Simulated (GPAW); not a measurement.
The system is Si.

```xyz
2
Lattice="0.0000 2.7219 2.7219 2.7219 0.0000 2.7219 2.7219 2.7219 0.0000" Properties=species:S:1:pos:R:3 pbc="T T T"
Si    2.7219    2.7219    2.7219
Si    4.0828    4.0828    4.0828
```

Base run:

| Property | Result |
| --- | --- |
| Program | GPAW 26.7.0 |
| Functional | vdW-DF2 |
| Potentials or basis | GPAW PAW data sets (gpaw-data 1.2.1) |
| Cutoff | 600 eV |
| Basis | pw |
| k mesh | 8 × 8 × 8 |
| Occupations | fermi-dirac, width 0.05 eV |
| Spin | no spin polarisation |

Its results: band gap on the k mesh 0.91 eV, indirect (least direct gap 2.76 eV).

Problem. After a change of settings the same cell gave: band gap on the k mesh 0.62 eV, indirect (least direct gap 2.69 eV). Which change was it?
A. functional from vdW-DF2 to vdW-DF; band points from 80 to 100
B. functional from vdW-DF2 to revTPSS
C. functional from vdW-DF2 to TASK; band points from 80 to 100
D. functional from vdW-DF2 to SCAN; band points from 80 to 60

Solution. B.

Not every run made on this cell is shown here.

Run times: 9 timed runs behind this (inputs of 2 atoms) needed 11 s to 2.2 min of wall time each (median 88 s), on one thread of Arm Neoverse V1 or Arm Neoverse V2. Of these: vdW-DF2 band structure, 30 s; TASK band structure, 2.2 min. This isn't a like-for-like benchmark. The hosts were shared with other jobs.
